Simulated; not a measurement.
# BaMn2As2 (I4/mmm): equation of state

One table from this session's results is given with a row withheld; the runs are named, their logs left out.

Method: DFT PBE, scalar-relativistic, plane waves, PAW.

Spin polarisation is switched off on purpose; where the compound carries moments, volume, stiffness and gap are then not the real material's.

### Starting point

Symmetry: I4/mmm, No. 139, tetragonal system. The conventional cell has a = 3.871 Å, b = 3.871 Å, c = 13.325 Å, α = 90.00°, β = 90.00°, γ = 90.00°. Around Ba (site symmetry 4/mmm) lie 8 As at 3.37 Å and 8 Mn at 3.85 Å and 4 Ba at 3.87 Å. Around Mn (site symmetry -4m2) lie 4 As at 2.37 Å. As (site symmetry 4mm) has 4 Mn at 2.37 Å and 4 Ba at 3.37 Å as nearest neighbours.

As a file:

```cif
data_structure
_symmetry_space_group_name_H-M 'P 1'
_symmetry_Int_Tables_number 1
_cell_length_a 7.2028
_cell_length_b 7.2028
_cell_length_c 7.2028
_cell_angle_alpha 148.828
_cell_angle_beta 148.828
_cell_angle_gamma 44.665
_cell_volume 99.81
loop_
_atom_site_label
_atom_site_type_symbol
_atom_site_fract_x
_atom_site_fract_y
_atom_site_fract_z
_atom_site_occupancy
Ba1 Ba 0.00000 0.00000 0.00000 1
Mn1 Mn 0.75000 0.25000 0.50000 1
Mn2 Mn 0.25000 0.75000 0.50000 1
As1 As 0.64786 0.64786 0.00000 1
As2 As 0.35214 0.35214 0.00000 1
```

An earlier run at PBE left this cell at 19.963 Å³/atom and 0.03 GPa (14×14×14 mesh).

Volume factors to run: 0.980, 1.020, 0.960, 1.040.

The first run:

input.yaml reads:

```yaml
crystal:
  lattice:
    - [-1.9222933423, 1.9222933423, 6.6178043466]
    - [1.9222933423, -1.9222933423, 6.6178043466]
    - [1.9222933423, 1.9222933423, -6.6178043466]
  atoms:
    - { symbol: Ba, position: [0.0, 0.0, 0.0] }
    - { symbol: Mn, position: [0.75, 0.25, 0.5] }
    - { symbol: Mn, position: [0.25, 0.75, 0.5] }
    - { symbol: As, position: [0.6478623445, 0.6478623445, 0.0] }
    - { symbol: As, position: [0.3521376555, 0.3521376555, 0.0] }
basis:
  ecutwfc: 420
  ecutrho_ratio: 4
kpoints:
  mp_grid: { grid: [14, 14, 14] }
hamiltonian:
  xc: pbe
scf:
  occupations: { method: gaussian, width: 0.05 }
output:
  forces: true
  stress: true
  eigenvalues: true
relax:
  f_tol: 0.01
  max_steps: 40
  cell: { stress_tol: 0.1, fix: [volume] }
```

Started as:

```sh
dft run input.yaml --threads 2 --pin off --max-ram 5120MiB --backend cpu --events-out ev --progress --plain --runs-dir out
```

Steps of the session up to this table: At 0.980 of the relaxed volume; Volume × 1.020; Scaling the volume by 0.960; At 1.040 of the relaxed volume.

One of the session's tables, all rows but one given; the rest of the session is left out.

It belongs to the step «Energy and pressure against volume». 

| volume (Å³/atom) | energy (meV/atom) | pressure (GPa) |
| --- | --- | --- |
| 19.164 | 8.41 | 3.47 |
| 19.563 | 2.09 | 1.69 |
| 19.963 | 0.00 | 0.03 |
| 20.362 | ? | ? |
| 20.761 | 6.91 | -2.70 |

Q: Estimate the row for volume (Å³/atom) = 20.362 from the others.

Worked estimate for «energy (meV/atom)». A straight line through the neighbours (19.963, 0.00) and (20.761, 6.91) gives 0.00 + (6.91 − 0.00) × (20.362 − 19.963) / (20.761 − 19.963) = 3.45; a parabola fitted to 3 rows on both sides gives 1.61.

The run gave: energy (meV/atom): 1.76; pressure (GPa): -1.42. In «energy (meV/atom)» the line misses by +1.69 and the parabola by -0.15.

Timing: 5 of the runs behind this (inputs of 5 atoms) took 2.4 to 2.9 min of wall time each (median 2.7 min), on 2 threads of Arm Neoverse V1. The hosts were shared, so the times are rough. The program was a development build.
